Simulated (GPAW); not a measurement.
## PbO (Litharge) in GPAW: the effect of target pressure

PbO (Litharge):

```
Pb O
1.0
     3.99000    0.00000    0.00000
     0.00000    3.99000    0.00000
     0.00000    0.00000    5.01000
Pb O
2 2
Direct
  0.50000 0.00000 0.76000
  0.00000 0.50000 0.24000
  0.50000 0.50000 0.00000
  0.00000 0.00000 0.00000
```

Alike in all runs:

| Quantity | Value |
| --- | --- |
| Program | GPAW 26.7.0 |
| Task | relaxation of cell and atoms |
| Functional | LDA |
| Potentials or basis | the program's PAW data sets (release 1.2.1) made for this functional |
| Cutoff | 800 eV |
| Basis | pw |
| k mesh | 4 × 4 × 4 |
| Occupations | fermi-dirac, width 0.05 eV |
| Spin | no spin polarisation |

Each run relaxes the cell or the atoms first.

Problem. One run gave: relaxed volume 15.61 Å³/atom; gap on the mesh 0.59 eV. Which target pressure did it use?
A. 5 GPa
B. 20 GPa
C. 2 GPa
D. 10 GPa
E. 0 GPa

Solution. D.

```tsv
target pressure	target pressure	relaxed volume (Å³/atom)	gap on the mesh (eV)
0 GPa	-	18.84	1.01
2 GPa	2 GPa	17.72	0.81
5 GPa	5 GPa	16.70	0.69
10 GPa	10 GPa	15.61	0.59
20 GPa	20 GPa	14.27	0.47
30 GPa	30 GPa	13.39	0.11
```

Caveats: the real-space grid changes only in steps as the cell moves; spin-orbit coupling is left out, which as a rule narrows the gap of such compounds by several tenths of an eV; the volume moved by over 15 % at a fixed basis, so the end points are rough (some runs).

A k mesh can miss the band edges.

Cost: 6 timed runs behind this (LDA cell relaxation; inputs of 4 atoms) took 7.2 to 8.6 min of wall time each (median 7.6 min), on one thread of Arm Neoverse V2. The hosts were shared with other jobs, which can slow a run.
